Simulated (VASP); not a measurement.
# MnS (Fm-3m) in VASP: notebook, part 2 of 2

VASP 6.6.1.

### Step 4. Relaxation of cell and atoms, PBE, collinear spin, ferromagnetic start, target pressure 30 GPa, at which the enthalpy is minimised

This run uses another cell than the first one, of 12.05 Å³/atom, 0.856 times its volume.

Input file INCAR:

```
ALGO = Normal ; EDIFF = 1E-7
EDIFFG = -0.002 ; ENCUT = 700
GGA = PE ; IBRION = 2
ISIF = 3 ; ISMEAR = 0
ISPIN = 2 ; LASPH = T
LCHARG = F ; LMAXMIX = 4
LORBIT = 11 ; LREAL = F
LWAVE = F ; MAGMOM = 5 0
NELM = 100 ; NSW = 80
PREC = Accurate ; PSTRESS = 300.0
SIGMA = 0.1
```

Input file KPOINTS:

```
k-points
0
Gamma
  14 14 14
```

Input file POSCAR:

```
MnS                                     
1.0
   -0.0000000000      2.2924316157      2.2924316157
    2.2924316157     -0.0000000000      2.2924316157
    2.2924316157      2.2924316157      0.0000000000
  Mn              S             
     1     1
Direct
     0.0000000000000000    0.0000000000000000    0.0000000000000000
     0.5000000000000000    0.5000000000000000    0.5000000000000000
```

The run is started by

```sh
cat potpaw_PBE.64/Mn_pv/POTCAR potpaw_PBE.64/S/POTCAR > POTCAR
mpirun -np 1 vasp_std > vasp.out
```

Run time: 2 min. Hardware: 1 thread of Intel Xeon Platinum 8488C (Sapphire Rapids), shared host; peak memory 0.24 GiB.

It converged, with:

| Item | Value |
| --- | --- |
| Free energy | -13.4124 eV |
| Relaxed volume | 12.05 Å³/atom |
| Relaxed cell | a = 3.242 Å, b = 3.242 Å, c = 3.242 Å, α = 60.00°, β = 60.00°, γ = 60.00° |
| Space group after relaxing (to 0.05 Å) | Fm-3m (No. 225) |
| Energy change on relaxing (the enthalpy is what falls) | +0.3 meV/atom |
| Ionic steps | 3 |
| Pressure after relaxing | 30.0 GPa |
| Band gap on the k mesh | none (metal or under the smearing width) |
| Net moment | 2.95 μB per cell |
| Site moments | Mn +2.80; S +0.04 μB |
| Valence electrons inside the program's atomic spheres | Mn 11.88; S 3.80 |

Step by step:
| step | energy change (eV) | largest force (eV/Å) | pressure (GPa) | volume (Å³) |
| --- | --- | --- | --- | --- |
| 1 | 0.0000 | 0.0000 | 29.96 | 24.09 |
| 2 | 0.0021 | 0.0000 | 30.08 | 24.08 |
| 3 | 0.0006 | 0.0000 | 30.00 | 24.09 |

Final structure:
```
Mn S
1.0
     0.00000    2.29233    2.29233
     2.29233    0.00000    2.29233
     2.29233    2.29233    0.00000
Mn S
1 1
Direct
  0.00000 0.00000 0.00000
  0.50000 0.50000 0.50000
```

Levels at points of the mesh, in eV from the Fermi level:
Spin up:
| k point | band 8 | band 9 | band 10 | band 11 | band 12 | band 13 | band 14 | band 15 |
| --- | --- | --- | --- | --- | --- | --- | --- | --- |
| (0.00, 0.00, 0.00) | -3.06 | -3.06 | -1.97 | -1.97 | -1.97 | 5.86 | 10.04 | 10.04 |
| (0.50, 0.00, 0.00) | -2.07 | -2.07 | -1.44 | 2.69 | 2.69 | 3.33 | 6.06 | 6.06 |
| (0.50, 0.50, 0.00) | -4.43 | -2.47 | -1.78 | -1.78 | -0.60 | 2.53 | 6.73 | 14.26 |
Spin down:
| k point | band 5 | band 6 | band 7 | band 8 | band 9 | band 10 | band 11 | band 12 |
| --- | --- | --- | --- | --- | --- | --- | --- | --- |
| (0.00, 0.00, 0.00) | -1.84 | -1.84 | -1.84 | -1.11 | -1.11 | -1.11 | -1.06 | -1.06 |
| (0.50, 0.00, 0.00) | -9.07 | -5.17 | -5.17 | 0.71 | 0.71 | 1.23 | 3.53 | 4.34 |
| (0.50, 0.50, 0.00) | -7.85 | -4.22 | -4.22 | -3.02 | -0.31 | 1.16 | 1.16 | 1.46 |

Caveat: the pressure on the cell as given is tens of GPa; the cell is relaxed towards a set pressure, so the enthalpy falls and the energy may rise; a cell with one magnetic atom can't hold antiferromagnetic order, which such compounds often take; semilocal functionals often make such compounds metallic where correlation or magnetic order opens a gap, which also shifts bond lengths. With open d or f shells a metallic result of PBE can be an artefact of self-interaction; +U or a hybrid may open a gap.

### Step 5. Relaxation of cell and atoms, PBE, collinear spin, ferromagnetic start, target pressure 4.8 GPa, at which the enthalpy is minimised

Changes to INCAR since step 4:

```diff
@@ -9,3 +9,3 @@
 NELM = 100 ; NSW = 80
-PREC = Accurate ; PSTRESS = 300.0
+PREC = Accurate ; PSTRESS = 48.0
 SIGMA = 0.1
```

KPOINTS is that of step 4.

Input file POSCAR:

```
MnS                                     
1.0
   -0.0000000000      2.4142870812      2.4142870812
    2.4142870812     -0.0000000000      2.4142870812
    2.4142870812      2.4142870812      0.0000000000
  Mn              S             
     1     1
Direct
     0.0000000000000000    0.0000000000000000    1.0000000000000000
     0.5000000000000000    0.5000000000000000    0.5000000000000000
```

The run is started by

```sh
cat potpaw_PBE.64/Mn_pv/POTCAR potpaw_PBE.64/S/POTCAR > POTCAR
mpirun -np 1 vasp_std > vasp.out
```

Run time: 4.7 min. Hardware: 1 thread of Intel Xeon Platinum 8488C (Sapphire Rapids), shared host; peak memory 0.27 GiB.

Results (log left out):

* Free energy: -14.0543 eV
* Relaxed volume: 15.44 Å³/atom
* Relaxed cell: a = 3.522 Å, b = 3.522 Å, c = 3.522 Å, α = 60.00°, β = 60.00°, γ = 60.00°
* Space group after relaxing (to 0.05 Å): Fm-3m (No. 225)
* Energy change on relaxing (the enthalpy is what falls): -66.2 meV/atom
* Ionic steps: 4
* Pressure after relaxing: 4.8 GPa
* Band gap on the k mesh: none (metal or under the smearing width)
* Net moment: 4.29 μB per cell
* Site moments: Mn +3.94; S +0.07 μB
* Valence electrons inside the program's atomic spheres: Mn 11.45; S 3.75

The path:
```
step  energy change (eV)  largest force (eV/Å)  pressure (GPa)  volume (Å³)
   1              0.0000                0.0000           11.99        28.14
   2             -0.1296                0.0000            4.98        30.80
   3             -0.1344                0.0000            4.66        30.96
   4             -0.1323                0.0000            4.79        30.89
```

Final structure:
```xyz
2
Lattice="0.0000 2.4903 2.4903 2.4903 0.0000 2.4903 2.4903 2.4903 0.0000" Properties=species:S:1:pos:R:3 pbc="T T T"
Mn    0.0000    0.0000    0.0000
S     2.4903    2.4903    2.4903
```

Levels at points of the mesh, in eV from the Fermi level:
Spin up:
| k point | band 9 | band 10 | band 11 | band 12 | band 13 | band 14 | band 15 | band 16 |
| --- | --- | --- | --- | --- | --- | --- | --- | --- |
| (0.00, 0.00, 0.00) | -3.31 | -2.04 | -2.04 | -2.04 | 2.83 | 8.92 | 8.92 | 8.92 |
| (0.50, 0.00, 0.00) | -2.70 | -2.25 | 0.94 | 0.94 | 2.92 | 5.51 | 5.51 | 10.23 |
| (0.50, 0.50, 0.00) | -2.96 | -2.51 | -2.51 | -1.87 | 1.21 | 5.70 | 11.37 | 13.40 |
Spin down:
```
           k point  band 4  band 5  band 6  band 7  band 8  band 9  band 10  band 11
(0.00, 0.00, 0.00)  -15.29   -1.85   -1.85   -1.85   -0.13   -0.13    -0.13    -0.01
(0.50, 0.00, 0.00)  -13.65   -7.32   -3.97   -3.97    1.11    1.11     1.37     3.34
(0.50, 0.50, 0.00)  -13.48   -6.41   -3.64   -3.64   -1.50    0.52     1.41     1.41
```

Caveat: the cell is relaxed towards a set pressure, so the enthalpy falls and the energy may rise; a cell with one magnetic atom can't hold antiferromagnetic order, which such compounds often take; semilocal functionals often make such compounds metallic where correlation or magnetic order opens a gap, which also shifts bond lengths. With open d or f shells a metallic result of PBE can be an artefact of self-interaction; +U or a hybrid may open a gap.

### Step 6. The runs side by side

| cell | target pressure | gap on the mesh (eV) | pressure (GPa) | moment (μB) |
| --- | --- | --- | --- | --- |
| relaxed to 12 GPa | 12 GPa | none | 12.0 | 3.88 |
| relaxed to 30 GPa | 30 GPa | none | 30.0 | 2.95 |
| relaxed to 4.8 GPa | 4.8 GPa | none | 4.8 | 4.29 |

Alike in all rows: task relaxation of cell and atoms; level PBE; potentials or basis VASP PAW PBE potentials, release 64 (Mn_pv, S); spin collinear, ferromagnetic start; k mesh 14 × 14 × 14; cutoff (eV) 700; smearing gaussian 0.1 eV.

Caveats: the cell is relaxed towards a set pressure, so the enthalpy falls and the energy may rise; a cell with one magnetic atom can't hold antiferromagnetic order, which such compounds often take; semilocal functionals often make such compounds metallic where correlation or magnetic order opens a gap, which also shifts bond lengths; the pressure on the cell as given is tens of GPa (some runs).

Absolute energies hang on the potentials; compare differences alone.
